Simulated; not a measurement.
# Cs2InAgCl6 (Fm-3m): relaxation of cell and atoms with LDA

Aim: the relaxation of cell and atoms of Cs2InAgCl6 with LDA.

All numbers are computed with an electronic-structure code; they aren't measurements. Logs are shortened: lines on timing, memory, paths and dates and some standing lists are left out, and cuts for length are marked.

### Step 1. Starting point

The structure is cubic, space group Fm-3m (No. 225). Conventional cell: a = 10.469 Å, b = 10.469 Å, c = 10.469 Å, α = 90.00°, β = 90.00°, γ = 90.00°. Cs (site symmetry -43m) is surrounded by 12 Cl at 3.70 Å. In (site symmetry m-3m) is surrounded by 6 Cl at 2.51 Å. Ag (site symmetry m-3m) has 6 Cl at 2.72 Å as nearest neighbours. Cl (site symmetry 4mm) has 1 In at 2.51 Å and 1 Ag at 2.72 Å as nearest neighbours.

### Step 2. Relaxation of cell and atoms, LDA, target pressure 20 GPa, at which the enthalpy is minimised

File input.yaml:

```yaml
crystal:
  lattice:
    - [0.0, 5.2345, 5.2345]
    - [5.2345, 0.0, 5.2345]
    - [5.2345, 5.2345, 0.0]
  atoms:
    - { symbol: Cs, position: [0.75, 0.75, 0.75] }
    - { symbol: Cs, position: [0.25, 0.25, 0.25] }
    - { symbol: In, position: [0.0, 0.0, 0.0] }
    - { symbol: Ag, position: [0.5, 0.5, 0.5] }
    - { symbol: Cl, position: [0.76021, 0.76021, 0.23979] }
    - { symbol: Cl, position: [0.23979, 0.23979, 0.76021] }
    - { symbol: Cl, position: [0.76021, 0.23979, 0.76021] }
    - { symbol: Cl, position: [0.23979, 0.76021, 0.76021] }
    - { symbol: Cl, position: [0.23979, 0.76021, 0.23979] }
    - { symbol: Cl, position: [0.76021, 0.23979, 0.23979] }
hamiltonian:
  xc: lda
  pseudopotentials: { kind: paw }
kpoints:
  mp_grid: { grid: [4, 4, 4] }
scf:
  occupations: { method: fermi_dirac, width: 0.05 }
output:
  forces: true
  stress: true
  eigenvalues: true
  write_density: true
  write_potential: true
  elf: true
  volumetric_format: npy
relax:
  f_tol: 0.01
  max_steps: 40
  cell: { stress_tol: 0.05, p_target: 20.0 }
```

Potentials or basis: built-in PAW.

On the command line:

```console
$ dft run input.yaml --threads 4 --pin off --max-ram 11264MiB --backend cpu --events-out ev --progress --plain --runs-dir out
```

The log of the run:

```text
Warning: RAYON_NUM_THREADS=4 ignored (pool sized by the plan → 4); use --threads N
Engine: dft, aarch64-unknown-linux-gnu
Pseudopotentials: kind: paw
Pseudopotential: Cs, paw, valence charge 9, recommended cutoff 420 eV (normal), Cs.paw
Pseudopotential: In, paw, valence charge 13, recommended cutoff 420 eV (normal), In.paw
Pseudopotential: Ag, paw, valence charge 19, recommended cutoff 420 eV (normal), Ag.paw
Pseudopotential: Cl, paw, valence charge 7, recommended cutoff 420 eV (normal), Cl.paw
Functional definition: SPW92
  exchange = slater_x
  correlation = pw_c
Crystal: 10 atoms, lattice volume = 286.850 Å³
Basis set: ecut = 420 eV, 5601 PW (Γ)
Bands: 56, of which v1, the nominal top of the filled ones, is band 46 counted from 1 (45 counted from 0)
Symmetry: 48 space group operations
Space group: Fm-3m (ITA 225), of the structure as read, at distance tolerance 6.6e-5 Å
k-points: 8 of 64
Non-local potential: Cs, projectors of the file, l = 0: 3, l = 1: 2, l = 2: 2, l = 3: 2
Non-local potential: In, projectors of the file, l = 0: 2, l = 1: 2, l = 2: 2, l = 3: 2
Non-local potential: Ag, projectors of the file, l = 0: 3, l = 1: 2, l = 2: 2, l = 3: 1
Non-local potential: Cl, projectors of the file, l = 0: 2, l = 1: 2, l = 2: 2
PAW form: soft (Blöchl's): semilocal exchange-correlation on the pseudo side does not see the compensation charge
PAW frozen core: Cs, regenerated for the run's functional, and the local potential with it (the file was generated under x = pbe(κ = 0.804, μ = 0.2195149727645171), c = pbe(β = 0.06672455060314922))
PAW frozen core: In, regenerated for the run's functional, and the local potential with it (the file was generated under x = pbe(κ = 0.804, μ = 0.2195149727645171), c = pbe(β = 0.06672455060314922))
PAW frozen core: Ag, regenerated for the run's functional, and the local potential with it (the file was generated under x = pbe(κ = 0.804, μ = 0.2195149727645171), c = pbe(β = 0.06672455060314922))
PAW frozen core: Cl, regenerated for the run's functional, and the local potential with it (the file was generated under x = pbe(κ = 0.804, μ = 0.2195149727645171), c = pbe(β = 0.06672455060314922))
PAW one-centre angular grid: Cs, 194 points (default); XC on 64 Gauss nodes
PAW one-centre angular grid: In, 590 points (default); XC on 64 Gauss nodes
[... 96 lines left out ...]
  E_smearing   = -0.000139  (= −TS)
  E_closure    = 0.000000  (closes the sum)
  Σ components = -30200.690174   (vs F -30200.690174, Δ=0.00e0)
--- Forces (eV/Å), atoms counted from 1 ---
  atom   1  Cs     0.00000000     0.00000000    -0.00000000
  atom   2  Cs    -0.00000000     0.00000000     0.00000000
  atom   3  In    -0.00000000     0.00000000     0.00000000
  atom   4  Ag     0.00000000    -0.00000000    -0.00000000
  atom   5  Cl    -0.00000000     0.00000000    -0.00954774
  atom   6  Cl     0.00000000    -0.00000000     0.00954774
  atom   7  Cl     0.00000000    -0.00954774     0.00000000
  atom   8  Cl    -0.00954774     0.00000000    -0.00000000
  atom   9  Cl    -0.00000000     0.00954774    -0.00000000
  atom  10  Cl     0.00954774    -0.00000000     0.00000000
  max |Σ_I F_I| component: 2.72e-17 eV/Å
--- Stress (GPa, compression-positive) ---
       19.971544       0.000000      -0.000000
        0.000000      19.971544       0.000000
       -0.000000       0.000000      19.971544
  P = ⅓ Tr σ = 19.9715 GPa (199.715 kbar)
--- Band table (eV; the first three rows and the last of 8) ---
  k-point 0: bands = ["-81.9412", "-45.5718", "-45.5718", "-45.5718", "-11.5110", "-11.3600", "-7.5595", "-7.2865", "-7.2865", "-6.5631", "-6.5631", "-6.5631", "-5.4885", "-5.4885", "-5.4885", "-4.6043", "-4.6043", "0.0977", "0.7200", "0.7200", "0.7200", "1.1231", "1.1231", "1.1231", "3.5136", "3.5136", "3.5691", "3.5691", "3.5691", "4.4216", "4.4216", "4.4216", "5.8796", "5.8796", "5.8796", "6.6120", "6.6120", "6.6120", "6.7523", "6.7523", "6.7523", "7.0020", "7.0020", "7.0020", "9.2522", "9.2522", "9.8756", "12.7525", "12.7525", "13.2993", "13.2993", "13.2993", "13.9517", "14.3290", "14.3290", "14.3290"]
  k-point 1: bands = ["-81.9412", "-45.5718", "-45.5718", "-45.5718", "-11.4799", "-11.3737", "-7.4917", "-7.3045", "-7.3045", "-6.7802", "-6.5416", "-6.5416", "-5.4874", "-5.4874", "-5.4854", "-4.6247", "-4.6247", "0.4997", "0.8848", "0.8848", "1.1472", "1.2027", "1.2027", "1.4151", "2.8380", "2.8380", "2.9007", "4.1406", "4.3151", "4.3151", "4.4638", "4.4638", "5.6395", "5.6395", "5.7188", "6.0200", "6.5029", "6.5029", "6.5293", "6.6859", "6.6859", "6.8094", "6.8396", "6.8396", "8.6568", "8.6568", "10.7728", "13.3610", "13.3610", "13.5179", "14.2541", "14.2541", "14.5033", "14.9173", "14.9173", "15.0603"]
  k-point 2: bands = ["-81.9412", "-45.5718", "-45.5718", "-45.5718", "-11.4184", "-11.4175", "-7.3353", "-7.3216", "-7.3216", "-7.0781", "-6.5207", "-6.5207", "-5.4865", "-5.4865", "-5.4828", "-4.6449", "-4.6449", "1.1143", "1.1143", "1.1915", "1.2617", "1.2617", "1.7845", "1.8080", "1.9295", "2.5084", "2.5084", "3.7634", "4.1986", "4.1986", "4.7524", "5.1743", "5.1743", "5.4903", "5.4903", "5.9927", "5.9927", "6.3581", "6.3588", "6.4204", "6.6683", "6.6683", "6.7893", "6.7893", "8.1560", "8.1560", "11.9070", "13.1774", "14.3444", "14.3444", "14.5250", "14.5250", "14.8755", "14.9178", "16.0948", "16.0948"]
  k-point 7: bands = ["-81.9412", "-45.5718", "-45.5718", "-45.5718", "-11.4114", "-11.4114", "-7.5415", "-7.3696", "-7.2835", "-6.7056", "-6.5838", "-6.5838", "-5.4848", "-5.4839", "-5.4839", "-4.8692", "-4.6257", "0.9164", "1.4287", "1.4287", "1.5043", "1.5604", "1.6286", "1.6759", "2.3327", "3.3009", "3.3009", "3.6355", "3.7922", "3.7922", "4.1136", "4.4524", "5.2490", "5.2490", "5.6592", "5.7353", "5.7353", "5.7737", "5.8325", "6.3140", "6.3140", "6.8210", "6.8210", "7.0010", "7.6271", "8.3922", "13.5348", "14.7177", "15.0915", "15.0915", "15.6024", "15.6024", "15.8112", "15.8722", "15.9288", "16.0455"]
--- Relaxed structure (5 steps of the walk, 5 accepted, 1 SCFs on fresh bases) ---
  F+E_penalty+E_count = -30200.69017426 eV   max|allowed force component| = 9.548e-3 eV/Å   (the final SCF, on the basis selected at the relaxed cell)
  cell:  # Å, volume = 205.7964 Å³
    - [4.4648197438247605e-33, 4.686003371088562, 4.686003371088562]
    - [4.686003371088562, 1.630519050526589e-33, 4.686003371088562]
    - [4.686003371088562, 4.686003371088562, -7.006136545231423e-35]
  atoms:
    - { symbol: Cs, position: [0.75, 0.75, 0.75] }
    - { symbol: Cs, position: [0.25, 0.25, 0.25] }
    - { symbol: In, position: [1.3463203975847076e-20, -3.8214786669897193e-19, 2.4648019586545875e-19] }
    - { symbol: Ag, position: [0.5, 0.5, 0.5] }
    - { symbol: Cl, position: [0.7505173841218852, 0.7505173841218852, 0.24948261587811504] }
    - { symbol: Cl, position: [0.24948261587811496, 0.24948261587811496, 0.7505173841218853] }
    - { symbol: Cl, position: [0.7505173841218852, 0.24948261587811504, 0.7505173841218852] }
    - { symbol: Cl, position: [0.24948261587811504, 0.7505173841218852, 0.7505173841218852] }
    - { symbol: Cl, position: [0.24948261587811493, 0.7505173841218853, 0.24948261587811493] }
    - { symbol: Cl, position: [0.7505173841218853, 0.24948261587811493, 0.24948261587811493] }
```

rho_z.tsv:

```text
# z_ang	rho[e/angstrom^3]
# format = dft-planar-average/11
# lattice	0.000000000	4.686003371	4.686003371
# lattice	4.686003371	0.000000000	4.686003371
# lattice	4.686003371	4.686003371	-0.000000000
# sites	10
# site	55	7.029005057	7.029005057	7.029005057
# site	55	2.343001686	2.343001686	2.343001686
# site	49	-0.000000000	0.000000000	-0.000000000
# site	47	4.686003371	4.686003371	4.686003371
# site	17	4.686003371	4.686003371	7.033853984
# site	17	4.686003371	4.686003371	2.338152758
# site	17	4.686003371	7.033853984	4.686003371
# site	17	7.033853984	4.686003371	4.686003371
# site	17	4.686003371	2.338152758	4.686003371
# site	17	2.338152758	4.686003371	4.686003371
0.000000	3.848337e-1
0.147267	3.765193e-1
0.294534	3.568895e-1
0.441801	3.388890e-1
0.589068	3.360615e-1
0.736334	3.564863e-1
0.883601	3.985473e-1
1.030868	4.488990e-1
1.178135	4.891269e-1
1.325402	5.085800e-1
1.472669	5.107413e-1
1.619936	5.075772e-1
1.767203	5.076143e-1
1.914469	5.082685e-1
2.061736	4.984985e-1
2.209003	4.704733e-1
2.356270	4.313165e-1
2.503537	4.014940e-1
2.650804	3.996738e-1
2.798071	4.302662e-1
2.945338	4.826297e-1
3.092604	5.367036e-1
3.239871	5.708122e-1
3.387138	5.708122e-1
3.534405	5.367036e-1
3.681672	4.826297e-1
3.828939	4.302662e-1
3.976206	3.996738e-1
4.123473	4.014940e-1
4.270739	4.313165e-1
4.418006	4.704733e-1
4.565273	4.984985e-1
4.712540	5.082685e-1
4.859807	5.076143e-1
5.007074	5.075772e-1
5.154341	5.107413e-1
5.301608	5.085800e-1
5.448874	4.891269e-1
5.596141	4.488990e-1
5.743408	3.985473e-1
5.890675	3.564863e-1
6.037942	3.360615e-1
6.185209	3.388890e-1
6.332476	3.568895e-1
6.479743	3.765193e-1
```

v_z.tsv:

```text
# z_ang	v_es[eV]	v_tot[eV]
# format = dft-planar-average/11
# xc	lda
# density_cutoff_ev	1680
# datasets	Cs=:simpson_from_first_knot:soft:shift=-2374206	In=:simpson_from_first_knot:soft:shift=-1837118	Ag=:simpson_from_first_knot:soft:shift=-2132924	Cl=:simpson_from_first_knot:soft:shift=-1080662
# lattice	0.000000000	4.686003371	4.686003371
# lattice	4.686003371	0.000000000	4.686003371
# lattice	4.686003371	4.686003371	-0.000000000
# sites	10
# site	55	7.029005057	7.029005057	7.029005057
# site	55	2.343001686	2.343001686	2.343001686
# site	49	-0.000000000	0.000000000	-0.000000000
# site	47	4.686003371	4.686003371	4.686003371
# site	17	4.686003371	4.686003371	7.033853984
# site	17	4.686003371	4.686003371	2.338152758
# site	17	4.686003371	7.033853984	4.686003371
# site	17	7.033853984	4.686003371	4.686003371
# site	17	4.686003371	2.338152758	4.686003371
# site	17	2.338152758	4.686003371	4.686003371
0.000000	8.235919e0	-7.729413e-1
0.147267	8.192457e0	-8.830625e-1
0.294534	8.030323e0	-1.237584e0
0.441801	7.697067e0	-1.869190e0
0.589068	7.155160e0	-2.791531e0
0.736334	6.279004e0	-4.108592e0
[... 37 lines left out ...]
6.332476	8.030323e0	-1.237584e0
6.479743	8.192457e0	-8.830625e-1
```

Wall time 18 s (4 threads of Arm Neoverse V2, shared host); peak memory 0.77 GiB.

What came out:

| Property | Result |
| --- | --- |
| Free energy | -30200.6902 eV |
| Relaxed volume | 20.58 Å³/atom |
| Relaxed cell | a = 6.627 Å, b = 6.627 Å, c = 6.627 Å, α = 60.00°, β = 60.00°, γ = 60.00° |
| Space group after relaxing (to 0.05 Å) | Fm-3m (No. 225) |
| Energy change on relaxing (the enthalpy is what falls) | +261.5 meV/atom |
| Ionic steps | 6 |
| Pressure after relaxing | 20.0 GPa |
| Largest force after relaxing | 0.010 eV/Å |
| Band gap on the k mesh | 0.62 eV, direct |

Forces in eV/Å, atoms in the order of the input:
```
Cs   0.000  0.000  0.000
Cs   0.000  0.000  0.000
In   0.000  0.000  0.000
Ag   0.000  0.000  0.000
Cl   0.000  0.000 -0.010
Cl   0.000  0.000  0.010
Cl   0.000 -0.010  0.000
Cl  -0.010  0.000  0.000
Cl   0.000  0.010  0.000
Cl   0.010  0.000  0.000
```

Step by step:
| step | energy change (eV) | largest force (eV/Å) | volume (Å³) |
| --- | --- | --- | --- |
| 1 | 0.0000 | 0.3125 | 286.85 |
| 2 | 0.0309 | 0.6334 | 246.54 |
| 3 | 2.0672 | 0.1033 | 210.50 |
| 4 | 2.7986 | 0.0305 | 204.31 |
| 5 | 2.6096 | 0.0080 | 205.80 |
| 6 | 2.6154 | 0.0095 | 205.80 |

Final structure:
```xyz
10
Lattice="0.0000 4.6860 4.6860 4.6860 0.0000 4.6860 4.6860 4.6860 0.0000" Properties=species:S:1:pos:R:3 pbc="T T T"
Cs    7.0290    7.0290    7.0290
Cs    2.3430    2.3430    2.3430
In    0.0000    0.0000    0.0000
Ag    4.6860    4.6860    4.6860
Cl    4.6860    4.6860    7.0339
Cl    4.6860    4.6860    2.3382
Cl    4.6860    7.0339    4.6860
Cl    7.0339    4.6860    4.6860
Cl    4.6860    2.3382    4.6860
Cl    2.3382    4.6860    4.6860
```

Caveat: the volume moved by over 15 %; the plane-wave basis is chosen anew once the cell has moved, so the energies of steps on either side of that aren't comparable; spin-orbit coupling is left out, which moves the levels of the heavy elements; the PAW data sets come from PBE, with cores solved anew for the run's functional, which leaves a small shift of forces and pressure. LDA usually gives volumes a few per cent too small.
